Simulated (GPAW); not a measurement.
# PtSe2 (Sudovikovite) (P-3m1) in GPAW: settings compared

The runs below take PtSe2 (Sudovikovite) through equation of state, band structure, with PBE, LDA, PBEint, SOGGA.

Program: GPAW 26.7.0. These are calculated values, not measurements. Logs are shortened: lines on timing, memory, paths and dates and some standing lists are left out, and cuts for length are marked. The log counts tension as positive stress, the text compression.

## (1) The structure

Symmetry: P-3m1, No. 164, trigonal system. The conventional cell has a = 3.724 Å, b = 3.724 Å, c = 5.062 Å, α = 90.00°, β = 90.00°, γ = 120.00°. Pt (site symmetry -3m) has 6 Se at 2.49 Å as nearest neighbours. Around Se (site symmetry 3m) lie 3 Pt at 2.49 Å.

## (2) Equation of state, PBE

run.py

```python
from ase.eos import EquationOfState
from ase.io import Trajectory, read
from ase.units import GPa
from gpaw import GPAW, PW, setup_paths

setup_paths.insert(0, '.')

atoms = read('PtSe2.xyz')

traj = Trajectory('eos.traj', 'w')
volumes, energies = [], []
for x in [0.94, 0.96, 0.98, 1.0, 1.02, 1.04, 1.06]:
    a = atoms.copy()
    a.set_cell(atoms.cell * x**(1 / 3), scale_atoms=True)
    calc = GPAW(mode=PW(600),
                xc='PBE',
                kpts={'size': (6, 6, 4), 'gamma': True},
                occupations={'name': 'fermi-dirac', 'width': 0.05},
                nbands=26,
                convergence={'density': 1e-05, 'energy': 1e-05},
                maxiter=150,
                txt=f'eos-{x:.2f}.txt')
    a.calc = calc
    energies.append(a.get_potential_energy(force_consistent=True))
    volumes.append(a.get_volume())
    p = -a.get_stress()[:3].mean() / GPa
    calc.write(f'eos-{x:.2f}.gpw')
    traj.write(a)
    print(f'{x:.2f} {volumes[-1]:10.4f} A^3 {energies[-1]:14.6f} eV {p:9.3f} GPa', flush=True)

v0, e0, B = EquationOfState(volumes, energies, eos='birchmurnaghan').fit()
print(f'V0 = {v0:.4f} A^3, E0 = {e0:.6f} eV, B0 = {B / GPa:.2f} GPa')
```

PtSe2.xyz

```xyz
3
Lattice="3.7240000000 0.0000000000 0.0000000000 -1.8620000000 3.2250786037 0.0000000000 0.0000000000 0.0000000000 5.0620000000" Properties=species:S:1:pos:R:3 pbc="T T T"
Pt     0.0000000000      0.0000000000      0.0000000000
Se     1.8620000002      1.0750262011      3.7965000000
Se    -0.0000000002      2.1500524026      1.2655000000
```

Potentials or basis: PAW data sets generated in the run's folder for this functional, pw.

Command:

```sh
> gpaw-setup -f PBE Pt Se
> OMP_NUM_THREADS=1 python run.py
```

Standard output:

```text
__  _  _
 | _ |_)|_||  |
 |__||  | ||/\| - 26.7.0

Input parameters:
  mode=PW(ecut=600.0),
  convergence={'density': 1e-05, 'energy': 1e-05},
  kpts=MonkhorstPack(size=(6, 6, 4), gamma=True),
  maxiter=150,
  nbands=26,
  occupations=Occupations(name='fermi-dirac', width=0.05),
  xc=XC(name='PBE')

Diagonalizing LCAO Hamiltonian
Converting LCAO to pw mode

            Se

        Se

       Pt

Atoms  # Å, Bohr magnetons
|   | symbol |         x |        y |        z |    initial magnetic moments |
|---|--------|-----------|----------|----------|-----------------------------|
| 0 |     Pt |  0.000000 | 0.000000 | 0.000000 | ( 0.0000,  0.0000,  0.0000) |
| 1 |     Se |  1.823989 | 1.053081 | 3.718999 | ( 0.0000,  0.0000,  0.0000) |
| 2 |     Se | -0.000000 | 2.106161 | 1.239666 | ( 0.0000,  0.0000,  0.0000) |

Unit cell  # Å
| periodic |         x |        y |        z |  lengths |     angles |
|----------|-----------|----------|----------|----------|------------|
|      yes |  3.647979 | 0.000000 | 0.000000 | 3.647979 |  90.000000 |
|      yes | -1.823989 | 3.159242 | 0.000000 | 3.647979 |  90.000000 |
|      yes |  0.000000 | 0.000000 | 4.958665 | 4.958665 | 120.000000 |

Number of symmetries: 12
Symmetry operations  # r_c * U_cc + t_c -> r_c
|    | kind |            matrix            |
|----|------|------------------------------|
|  0 |  σ   |  1, 1, 0,  0,-1, 0,  0, 0, 1 |
|  1 |  S6  |  1, 1, 0, -1, 0, 0,  0, 0,-1 |
|  2 |  E   |  1, 0, 0,  0, 1, 0,  0, 0, 1 |
|  3 |  C2  |  1, 0, 0, -1,-1, 0,  0, 0,-1 |
|  4 |  C2  |  0, 1, 0,  1, 0, 0,  0, 0,-1 |
|  5 |  C3  |  0, 1, 0, -1,-1, 0,  0, 0, 1 |
|  6 |  S6  |  0,-1, 0,  1, 1, 0,  0, 0,-1 |
|  7 |  σ   |  0,-1, 0, -1, 0, 0,  0, 0, 1 |
|  8 |  σ   | -1, 0, 0,  1, 1, 0,  0, 0, 1 |
|  9 |  i   | -1, 0, 0,  0,-1, 0,  0, 0,-1 |
| 10 |  C3  | -1,-1, 0,  1, 0, 0,  0, 0, 1 |
| 11 |  C2  | -1,-1, 0,  0, 1, 0,  0, 0,-1 |

BZ-sampling:
  Number of BZ points: 144
  Number of IBZ points: 24

  Monkhorst-Pack size: [6, 6, 4]
  Monkhorst-Pack shift: [0.08333333333333333, 0.08333333333333333, 0.125]

K-points  # in reciprocal-cell coordinates
|     |                                coordinates |     weight |
|-----|--------------------------------------------|------------|
|   0 | (  0.00000000,   0.00000000,   0.00000000) | 0.00694444 |
|   1 | (  0.00000000,   0.00000000,   0.25000000) | 0.01388889 |
|   2 | (  0.00000000,   0.00000000,   0.50000000) | 0.00694444 |
|   3 | (  0.16666667,   0.00000000,  -0.25000000) | 0.04166667 |
|   4 | (  0.16666667,   0.00000000,   0.00000000) | 0.04166667 |
|   5 | (  0.16666667,   0.00000000,   0.25000000) | 0.04166667 |
|   6 | (  0.16666667,   0.00000000,   0.50000000) | 0.04166667 |
|   7 | (  0.33333333,  -0.16666667,   0.00000000) | 0.04166667 |
|   8 | (  0.33333333,  -0.16666667,   0.25000000) | 0.08333333 |
|   9 | (  0.33333333,  -0.16666667,   0.50000000) | 0.04166667 |
| ... |                                            |            |
|  23 | (  0.50000000,   0.50000000,   0.50000000) | 0.02083333 |

Plane wave coefficients: 1928
Cutoff: 600.0 eV

Spin-components: 1 (collinear spins)
Bands:           26
Projectors:      16
Spin-degeneracy: 2
Datatype:        complex128

Parallelization:
  kpt:    1
  domain: 1
  band:   1

Density:
  Valence electrons: 28.0
  Components: 1
  Grid points: [21 21 30]
  Charge: 0.0  # |e|

Potential:
  Grid points: [21 21 30]

species:
  Pt:
    name:    Platinum
    Z:       78.0
    valence: 16
    core:    62
    charge:  0.0  # [|e|]
    compensation charges:
      type: gauss
      rc: 0.41  # [Å]
      lmax: 2
    cutoffs:
      filter: 2.26  # [Å]
      core: 2.26  # [Å]
    projectors
    | kind |    occ | energy [eV] | rcut [Å] |
    |------|--------|-------------|----------|
    |   6s |  1.000 |      -5.628 |    1.307 |
    |   5p |  6.000 |     -56.051 |    1.371 |
    |   6p |  0.000 |      -0.845 |    1.371 |
    |   5d |  9.000 |      -6.153 |    1.307 |
    |    s |        |      21.583 |    1.307 |
    |    d |        |      21.058 |    1.307 |

    Using partial waves for Pt as LCAO basis

  Se:
    name:    Selenium
    Z:       34.0
    valence: 6
    core:    28
    charge:  0.0  # [|e|]
    compensation charges:
      type: gauss
      rc: 0.27  # [Å]
      lmax: 2
    cutoffs:
      filter: 1.77  # [Å]
      core: 2.67  # [Å]
    projectors
    | kind |    occ | energy [eV] | rcut [Å] |
    |------|--------|-------------|----------|
    |   4s |  2.000 |     -17.277 |    0.847 |
    |   4p |  4.000 |      -6.512 |    1.005 |
    |    s |        |       9.934 |    0.847 |
    |    p |        |      20.699 |    1.005 |
    |    d |        |       0.000 |    0.847 |

    Using partial waves for Se as LCAO basis

Reference energy: -632582.431392  # eV

eigensolver:
  PPCG
  Converge bands: occupied
  niter=2

density mixing:
  MSR1-Mixer
  Pratt-step length: 0.05
  Maximum mixing coefficient: 0.75
  Old densities: 10
  SVD Regularization: 0.005
  Good broyden scale: 1.0
  Trust region scale: 1.0
  Backstep threshold: 4.0
  History deletion threshold: 6.0
  Fourier metric: weight=20.0, sigma=0.015

occupation numbers:
  Fermi-Dirac:
    width: 0.0500  # eV

poisson solver:
  ecut: 4800.0  # eV

xc functional:
  name: PBE with 2 nearest neighbor stencil

convergence criteria:
- Maximum integral of absolute [dens]ity change: 1e-05 electrons / valence electron
- Maximum [total energy] change in last 3 cyles: 1e-05 eV / valence electron
- Maximum integral of absolute [eigenst]ate change: 4e-08 eV^2 / valence electron
maximum number of iterations: 150

SCF iterations
|iter     | |      energy | eigst |  dens |
|---------|-|-------------|-------|-------|
|iter:   1| |  -15.103739 | +0.19 |       |
|iter:   2| |  -14.771960 | -2.09 | -1.13 |
|iter:   3| |  -14.219470 | -1.89 | -1.19 |
|iter:   4| |  -14.197609 | -3.28 | -1.61 |
|iter:   5| |  -14.184768 | -3.34 | -1.86 |
|iter:   6| |  -14.184838 | -4.56 | -2.71 |
|iter:   7| |  -14.184926c| -5.01 | -3.19 |
|iter:   8| |  -14.184930c| -6.82 | -4.00 |
|iter:   9| |  -14.184930c| -7.63c| -4.49 |
|iter:  10| |  -14.184930c| -7.60c| -4.96 |
|iter:  11| |  -14.184931c| -8.43c| -5.86c|

Converged in 11 steps
Energy contributions relative to reference atoms: (reference = -632582.431392)

Energy contributions:
  Kinetic:          28.137632
  Coulomb:         -26.261992
  Zero:             -0.535698
  External:          0.000000
  Xc:              -15.521028
  Entropy:          -0.007690
  Spinorbit:         0.000000
  ----------------------------
  Free energy:     -14.188776
  Extrapolated:    -14.184931

dipole moment: (-6.293943, -10.901429, -17.110601)  # |e|*Ang

Fermi level: 9.388
Eigenvalues  # (at kpt = [0.000, 0.000, 0.000])
| band index |      eig [eV] | occ [0-2] |
|------------|---------------|-----------|
|          0 |       -44.825 |     2.000 |
|        ... |               |           |
|          5 |         1.611 |     2.000 |
|          6 |         2.356 |     2.000 |
|          7 |         2.356 |     2.000 |
|          8 |         4.945 |     2.000 |
|          9 |         4.945 |     2.000 |
|         10 |         6.590 |     2.000 |
|         11 |         8.233 |     2.000 |
|         12 |         8.233 |     2.000 |
|         13 |         9.786 |     0.001 |
|         14 |        10.920 |     0.000 |
|         15 |        10.920 |     0.000 |
|         16 |        12.845 |     0.000 |
|         17 |        14.078 |     0.000 |
|         18 |        16.667 |     0.000 |
|         19 |        16.667 |     0.000 |
|         20 |        21.470 |     0.000 |
|        ... |               |           |
|         25 |        22.162 |     0.000 |

No gap
No difference between direct/indirect transitions

Stress tensor  # eV/Ang^3
|         x |         y |         z |
|-----------|-----------|-----------|
| -0.122780 | -0.000000 |  0.000000 |
| -0.000000 | -0.122780 | -0.000000 |
|  0.000000 | -0.000000 | -0.087746 |

# Writing to eos-0.94.gpw (mode='')
```

It took 71 s on 1 thread of AMD EPYC 9R45 (Zen 5), shared host; peak memory 0.27 GiB.

What came out:

```
Equilibrium volume                        : 21.48 Å³/atom (rough: see the caveat)
Bulk modulus at fixed shape and positions : 111 GPa (rough)
```

Energy against volume, from the lowest point:
```tsv
volume (Å³/atom)	energy (meV/atom)
19.049	120.04
19.455	79.94
19.860	49.08
20.265	26.50
20.671	11.29
21.076	2.70
21.481	0.00
```

Caveat: the minimum lies near or beyond the end of the volumes run; the cell was scaled at fixed shape and fractional positions, which overstates the stiffness of a crystal with free parameters, most of all of layers and chains. Spin-orbit coupling is left out, which matters for the levels of Pt.

## (3) Equation of state, LDA

run.py: that of step 2 with these lines changed.

```diff
@@ -1,3 +1,4 @@
+from ase import Atoms
 from ase.eos import EquationOfState
-from ase.io import Trajectory, read
+from ase.io import Trajectory
 from ase.units import GPa
@@ -7,3 +8,10 @@
 
-atoms = read('PtSe2.xyz')
+atoms = Atoms(['Pt', 'Se', 'Se'],
+              cell=[[3.724, 0.0, 0.0],
+                    [-1.862, 3.2250786037, 0.0],
+                    [0.0, 0.0, 5.062]],
+              scaled_positions=[[0.0, 0.0, 0.0],
+                                [0.6666666667, 0.3333333333, 0.75],
+                                [0.3333333333, 0.6666666667, 0.25]],
+              pbc=True)
 
@@ -15,6 +23,7 @@
     calc = GPAW(mode=PW(600),
-                xc='PBE',
+                xc='LDA',
                 kpts={'size': (6, 6, 4), 'gamma': True},
                 occupations={'name': 'fermi-dirac', 'width': 0.05},
-                nbands=26,
+                setups={'Pt': 'jth', 'Se': 'jth'},
+                nbands=-12,
                 convergence={'density': 1e-05, 'energy': 1e-05},
```

Potentials or basis: JTH PAW 2.0, LDA, pw.

Command:

```sh
> OMP_NUM_THREADS=1 python run.py
```

Run time: 59 s. Hardware: 1 thread of AMD EPYC 9R45 (Zen 5), shared host; peak memory 0.34 GiB.

The run converged. Its results:

| Property | Result |
| --- | --- |
| Equilibrium volume | 20.22 Å³/atom |
| Bulk modulus at fixed shape and positions | 137 GPa |
| Pressure derivative of the bulk modulus | 5.2 (rough: it moves with the points fitted) |

Energy against volume, from the lowest point:
```
volume (Å³/atom)  energy (meV/atom)
          19.049              32.59
          19.455              13.25
          19.860               2.66
          20.265               0.00
          20.671               4.00
          21.076              13.95
          21.481              29.48
```

Caveat: the program truncates these outside data sets; the cell was scaled at fixed shape and fractional positions, which overstates the stiffness of a crystal with free parameters, most of all of layers and chains. Spin-orbit coupling is left out, which matters for the levels of Pt.

(Continued in part 2 of 3.)
